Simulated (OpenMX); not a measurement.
Crystal: KNbO3.

```
CELL_PARAMETERS angstrom
4.02918 0.00000 0.00000
0.00000 4.02918 0.00000
0.00000 0.00000 4.02918
ATOMIC_POSITIONS crystal
Nb 0.50000 0.50000 0.50000
K 0.00000 0.00000 0.00000
O 0.50000 0.50000 0.00000
O 0.50000 0.00000 0.50000
O 0.00000 0.50000 0.50000
```

Measurements of this composition are mostly on another form, of space group No. 38.

Base run:

| Quantity | Value |
| --- | --- |
| Program | OpenMX 3.8.5 |
| Functional | PBE |
| Potentials or basis | OpenMX 2013 PBE set, Nb7.0-s3p2d2f1, K10.0-s3p2d2, O6.0-s3p2d2, grid cutoff 400 Ry |
| k mesh | 7 × 7 × 7 |
| Occupations | fermi-dirac, width 0.05 eV |
| Spin | no spin polarisation |

Its results: band gap on the k mesh 1.41 eV, indirect (least direct gap 2.11 eV); pressure -2.1 GPa.

Q: The run is repeated on the same cell with these changes: potentials or basis from OpenMX 2013 PBE set, Nb7.0-s3p2d2f1, K10.0-s3p2d2, O6.0-s3p2d2, grid cutoff 400 Ry to OpenMX 2013 PBE set, Nb7.0-s3p2d1, K10.0-s3p2, O6.0-s2p2, grid cutoff 400 Ry. What comes out?

A: Band gap on the k mesh 1.14 eV, indirect (least direct gap 1.69 eV); pressure 6.8 GPa.

Caveats: the basis of atomic orbitals isn't converged, which shifts pressures, moduli and gaps.

A k mesh can miss the band edges.

Of two timed runs behind this (PBE band structure; inputs of 5 atoms), the shorter took 2.8 min of wall time and the longer 8.9 min, on one thread of Arm Neoverse V1. Launch command: `openmx KNbO3.dat -nt 1 > KNbO3.std`. The hosts were shared with other jobs.
